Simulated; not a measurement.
Ti₂AlN: how the energy converges with the cutoff

Ti₂AlN, P1, a = 2.993 Å, b = 2.990 Å, c = 13.333 Å, α, β, γ = 89.5°, 88.8°, 119.4°. The program: PBE, PAW, cutoff varied, Γ-centred 12×12×2 mesh on 8 atoms, Gaussian smearing 0.10 eV; no spin polarisation. Single points at one geometry with displaced atoms, the cutoff alone changed; ΔE is the energy at zero smearing over the run at 600 eV. The runs up to 350 eV lie under the cutoff recommended for these PAW datasets.

```
cutoff (eV)  ΔE (meV/atom)
        200              ?
        250         798.85
        300         147.10
        350          22.21
        420           2.11
```

Question: Assume ΔE falls exponentially with the cutoff, fit y = ln ΔE against x, the cutoff in eV, to the other rows, and predict the missing value.

Answer: y = 6.683, 4.991, 3.101, 0.747. Means x = 330.0, y = 3.8805; Σ(Δx)² = 15800, ΣΔxΔy = -555.1; the slope is their ratio. y = 15.47 − 0.03513 x, a factor of ten per 66 eV. At 200 eV this gives ΔE = 4647.11 meV/atom. The run gave 3450.64, a ratio of 1.35. Between neighbouring rows the decay runs from a factor of ten per 61 eV to one per 79 eV, so one exponential is only a rough guide.

Cost: 6 runs of about 8.1 core-minutes in all, on Intel Xeon Processor @ 2.50GHz (Skylake/Cascade Lake) (shared hosts).